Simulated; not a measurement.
Crystal: BaAs2Pd2.

```
CELL_PARAMETERS angstrom
4.37614 0.00000 0.00000
0.00000 4.37614 0.00000
0.00000 0.00000 5.78548
ATOMIC_POSITIONS crystal
Ba 0.00000 0.00000 0.00000
Pd 0.00000 0.50000 0.50000
Pd 0.50000 0.00000 0.50000
As 0.50000 0.50000 0.27529
As 0.50000 0.50000 0.72471
```

The cell is a database's computed one.

```yaml
Program: an electronic-structure code
Task: relaxation of cell and atoms
Functional: revPBE
Potentials_or_basis: built-in PAW
Cutoff: "420 eV (not typed: the program's choice for these potentials)"
k_mesh: 6 × 6 × 5
Occupations: fermi-dirac, width 0.05 eV
Spin: no spin polarisation
```

At the start: volume 22.16 Å³/atom.

How do energy, volume and symmetry change on relaxing?

It ends after 5 steps and the volume is 23.10 Å³/atom (+4.2 %); space group P4/mmm (No. 123, to 0.05 Å).

The path:
```csv
step,energy change (eV),largest force (eV/Å),volume (Å³)
1,0.0000,0.6995,110.80
2,-0.0717,0.0323,117.02
3,-0.0750,0.0207,115.76
4,-0.0752,0.0039,115.48
5,-0.0761,0.0037,115.48
```

Final structure:
```cif
data_structure
_symmetry_space_group_name_H-M 'P 1'
_symmetry_Int_Tables_number 1
_cell_length_a 4.4460
_cell_length_b 4.4460
_cell_length_c 5.8421
_cell_angle_alpha 90.000
_cell_angle_beta 90.000
_cell_angle_gamma 90.000
_cell_volume 115.48
loop_
_atom_site_label
_atom_site_type_symbol
_atom_site_fract_x
_atom_site_fract_y
_atom_site_fract_z
_atom_site_occupancy
Ba1 Ba 0.00000 0.00000 0.00000 1
Pd1 Pd 0.00000 0.50000 0.50000 1
Pd2 Pd 0.50000 0.00000 0.50000 1
As1 As 0.50000 0.50000 0.27082 1
As2 As 0.50000 0.50000 0.72918 1
```

Caveat: the plane-wave basis is chosen anew once the cell has moved, so the energies of steps on either side of that aren't comparable; the PAW data sets come from PBE, with cores solved anew for the run's functional, which leaves a small shift of forces and pressure.

Timing: the revPBE cell relaxation behind this (5 atoms in its input) took 65 s of wall time on 2 threads of AMD EPYC 7571, with a peak memory of 0.56 GiB. Command: `dft run input.yaml --threads 2 --pin off --max-ram 5632MiB --backend cpu --events-out ev --progress --plain --runs-dir out`. The host was shared, and the program was a development build.
